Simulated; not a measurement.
Crystal: Ga2AsP.

```
CELL_PARAMETERS angstrom
1.96511 1.13456 6.41726
-1.96511 1.13456 6.41726
0.00000 -2.26911 6.41726
ATOMIC_POSITIONS crystal
As 0.87507 0.87507 0.87507
Ga 0.49751 0.49751 0.49751
Ga 0.00244 0.00244 0.00244
P 0.37498 0.37498 0.37498
```

The cell comes from a database or a generator and needn't be the stable form of this composition.

| Property | Result |
| --- | --- |
| Program | unnamed code |
| Task | relaxation of cell and atoms |
| Functional | PBEsol |
| Dispersion | D3(BJ) |
| Potentials or basis | built-in PAW |
| Cutoff | 420 eV (not typed: the program's choice for these potentials) |
| k mesh | 8 × 8 × 8 |
| Occupations | fermi-dirac, width 0.05 eV |
| Spin | no spin polarisation |

At the start: volume 21.46 Å³/atom.

How do energy, volume and symmetry change on relaxing?

It ends after 4 steps and the volume is 20.75 Å³/atom (-3.3 %); space group R3m (No. 160, to 0.05 Å).

Step by step:
```csv
step,energy change (eV),largest force (eV/Å),volume (Å³)
1,0.0000,0.0242,85.84
2,-0.0227,0.0377,83.60
3,-0.0239,0.0072,82.98
4,-0.0233,0.0074,82.98
```

Final structure:
```
CELL_PARAMETERS angstrom
1.94265 1.12159 6.34742
-1.94265 1.12159 6.34742
0.00000 -2.24318 6.34742
ATOMIC_POSITIONS crystal
As 0.87527 0.87527 0.87527
Ga 0.49736 0.49736 0.49736
Ga 0.00257 0.00257 0.00257
P 0.37480 0.37480 0.37480
```

Caveat: the plane-wave basis is chosen anew once the cell has moved, so the energies of steps on either side of that aren't comparable; the PAW data sets come from PBE, with cores solved anew for the run's functional, which leaves a small shift of forces and pressure.

Run time: the PBEsol+D3(BJ) cell relaxation behind this (4 atoms in its input) took 38 s on 2 threads of Arm Neoverse V1, with a peak memory of 0.44 GiB. Command: `dft run input.yaml --threads 2 --pin off --max-ram 5632MiB --backend cpu --events-out ev --progress --plain --runs-dir out`. The host was shared with other jobs. The program was a development build.
